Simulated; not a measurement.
Input and command of a calculation (plane waves; scalar-relativistic PAW potentials unless the input names others):

```yaml
crystal:
  lattice:
    - [2.4418510957, 0.0, 0.0]
    - [-1.2209255478, 2.1147050811, 0.0]
    - [0.0, 0.0, 26.046957031]
  atoms:
    - { symbol: C, position: [0.0, 0.0, 0.9174579243] }
    - { symbol: C, position: [0.3333333333, 0.6666666667, 0.9174564763] }
    - { symbol: C, position: [0.0, 0.0, 0.7492101904] }
    - { symbol: C, position: [0.3333333333, 0.6666666667, 0.7492087424] }
    - { symbol: C, position: [0.6666666667, 0.3333333333, 0.2507912576] }
    - { symbol: C, position: [0.0, 0.0, 0.2507898096] }
    - { symbol: C, position: [0.6666666667, 0.3333333333, 0.0825435237] }
    - { symbol: C, position: [0.0, 0.0, 0.0825420757] }
    - { symbol: C, position: [0.3333333333, 0.6666666667, 0.5841245909] }
    - { symbol: C, position: [0.6666666667, 0.3333333333, 0.5841231429] }
    - { symbol: C, position: [0.3333333333, 0.6666666667, 0.4158768571] }
    - { symbol: C, position: [0.6666666667, 0.3333333333, 0.4158754091] }
basis:
  ecutwfc: 420
kpoints:
  mp_grid: { grid: [18, 18, 2] }
hamiltonian:
  xc: pbe
scf:
  occupations: { method: gaussian, width: 0.01 }
  convergence: { dr2_threshold: 1.0e-16 }
  max_iter: 50
output:
  forces: true
  eigenvalues: true
  stress: true
```

```bash
dft run input.yaml --threads 1 --pin off --max-ram 2560MiB --backend cpu --events-out ev --progress --plain --runs-dir out
```

Abridged log:
```
Basis set: ecut = 420 eV, 2529 PW (Γ), exchange–correlation on 36×36×360 points (8 copies of the dense FFT grid, shifted against one another)
Bands: 36, of which v1, the nominal top of the filled ones, is band 24 counted from 1 (23 counted from 0)
Symmetry: 36 space group operations
k-points: 74 of 648
SCF iter   1: F=—  HF=-3011.233595 eV  |F-HF|=—  |Δ(HF+E_count)|=         —  Δρ=3.59e-3  dr2=2.39e-2  ethr=1.77e-3  ⟨swp⟩=11.4  Hψ=14796  notcnv=0  defer=28
SCF iter   2: F=—  HF=-3011.233044 eV  |F-HF|=—  |Δ(HF+E_count)|=   5.51e-4  Δρ=1.99e-3  dr2=7.99e-3  ethr=4.98e-5  ⟨swp⟩=2.6  Hψ=4751  notcnv=0  defer=434
SCF iter   3: F=—  HF=-3011.233898 eV  |F-HF|=—  |Δ(HF+E_count)|=   8.54e-4  Δρ=4.25e-4  dr2=2.63e-4  ethr=1.66e-5  ⟨swp⟩=2.5  Hψ=4578  notcnv=0  defer=286
automatic band count: iteration 3 solves 34 bands in place of 36: the levels show a gap, and the empty bands left out lie too high to hold charge; the band table lists the bands solved (type scf.n_extra_bands for more)
SCF iter   4: F=—  HF=-3011.234013 eV  |F-HF|=—  |Δ(HF+E_count)|=   1.15e-4  Δρ=1.55e-4  dr2=1.92e-5  ethr=5.47e-7  ⟨swp⟩=2.6  Hψ=3987  notcnv=0  defer=286
SCF iter   5: F=—  HF=-3011.234031 eV  |F-HF|=—  |Δ(HF+E_count)|=   1.83e-5  Δρ=2.84e-5  dr2=4.15e-7  ethr=4.00e-8  ⟨swp⟩=2.0  Hψ=4058  notcnv=0  defer=286
SCF iter   6: F=—  HF=-3011.234031 eV  |F-HF|=—  |Δ(HF+E_count)|=   4.87e-7  Δρ=9.35e-6  dr2=1.06e-7  ethr=8.64e-10  ⟨swp⟩=2.1  Hψ=3982  notcnv=0  defer=286
SCF iter   7: F=—  HF=-3011.234031 eV  |F-HF|=—  |Δ(HF+E_count)|=   9.27e-9  Δρ=2.90e-6  dr2=8.20e-9  ethr=2.21e-10  ⟨swp⟩=2.0  Hψ=4006  notcnv=0  defer=286
SCF iter   8: F=—  HF=-3011.234031 eV  |F-HF|=—  |Δ(HF+E_count)|=   2.23e-9  Δρ=7.59e-7  dr2=3.05e-10  ethr=1.71e-11  ⟨swp⟩=2.5  Hψ=4285  notcnv=0  defer=286
SCF iter   9: F=—  HF=-3011.234031 eV  |F-HF|=—  |Δ(HF+E_count)|=   1.33e-9  Δρ=9.12e-8  dr2=5.46e-12  ethr=6.35e-13 (applied; sched 1.00e-12)  ⟨swp⟩=2.1  Hψ=3718  notcnv=0  defer=286
SCF iter  10: F=—  HF=-3011.234031 eV  |F-HF|=—  |Δ(HF+E_count)|=  1.27e-11  Δρ=1.33e-8  dr2=2.15e-13  ethr=1.14e-14 (applied; sched 1.00e-12)  ⟨swp⟩=2.0  Hψ=3955  notcnv=0  defer=286
SCF iter  11: F=—  HF=-3011.234031 eV  |F-HF|=—  |Δ(HF+E_count)|=    0.00e0  Δρ=1.46e-9  dr2=4.92e-15  ethr=4.47e-16 (applied; sched 1.00e-12)  ⟨swp⟩=2.8  Hψ=3992  notcnv=0  defer=286
SCF iter  12: F=—  HF=-3011.234031 eV  |F-HF|=—  |Δ(HF+E_count)|=  9.09e-13  Δρ=3.09e-10  dr2=1.71e-16  ethr=1.03e-17 (applied; sched 1.00e-12)  ⟨swp⟩=2.2  Hψ=3309  notcnv=0  defer=286
SCF iter  13: F=-3011.234031 eV  HF=-3011.234031 eV  |F-HF|=9.09e-13  |Δ(HF+E_count)|=  9.09e-13  Δρ=3.78e-11  dr2=2.15e-18  ethr=1.00e-12  ⟨swp⟩=31.9  Hψ=13335  notcnv=0
the search or the solves at the SCF's close seem to have found levels that the self-consistency loop had missed (the run counts 3). By its estimate they hold under 1e-12 electrons; where the run keeps them, the occupations were computed again with them
SCF 1 converged in 13 iterations: F = -3011.234031 eV  dr2 = 2.15e-18
SCF converged after 13 iterations
Free energy (F): -3011.234031 eV
Harris-Foulkes:  -3011.234031 eV  (|F-HF|=9.09e-13)
Internal energy: -3011.234031 eV  (E = F + TS)
E sigma→0 (E₀):  -3011.234031 eV
Entropy (-TS):    0.000000 eV ( 0.000 meV/atom)
Fermi energy:    4.641606 eV
--- Forces (eV/Å), atoms counted from 1 ---
  atom   1  C      0.00000000     0.00000000     0.00001542
  atom   2  C      0.00000000     0.00000000    -0.00001343
  atom   3  C      0.00000000     0.00000000     0.00001343
  atom   4  C      0.00000000     0.00000000    -0.00001542
  atom   5  C      0.00000000     0.00000000     0.00001542
  atom   6  C      0.00000000     0.00000000    -0.00001343
  atom   7  C      0.00000000     0.00000000     0.00001343
  atom   8  C      0.00000000     0.00000000    -0.00001542
  atom   9  C      0.00000000     0.00000000     0.00001542
  atom  10  C      0.00000000     0.00000000    -0.00001343
  atom  11  C      0.00000000     0.00000000     0.00001343
  atom  12  C      0.00000000     0.00000000    -0.00001542
--- Stress (GPa, compression-positive) ---
       10.040259       0.000000       0.000000
        0.000000      10.040259       0.000000
        0.000000       0.000000       0.011064
  P = ⅓ Tr σ = 6.6972 GPa (66.972 kbar)
```

One setting here is needlessly strict: a threshold far tighter than needed (scf.convergence.dr2_threshold: not typed → 1e-16). It leaves the result as it was and can only cost iterations: the run converged in 13 SCF iterations with an energy at zero smearing within 0.01 meV/atom of the reference's, pressure 6.70 GPa, largest force 0.000 eV/Å, gap on the mesh 0.06 eV. A reference run on usual settings, whose relaxation ended at this geometry, converged, and the end of its own relaxation has pressure 6.70 GPa, largest force 0.000 eV/Å, gap on the mesh 0.06 eV (its cell was held, or driven to that pressure on purpose).

Time: 12 s on 1 thread of AMD EPYC 9R45 96-Core Processor (Zen 5), on a shared host, peak memory 0.58 GiB.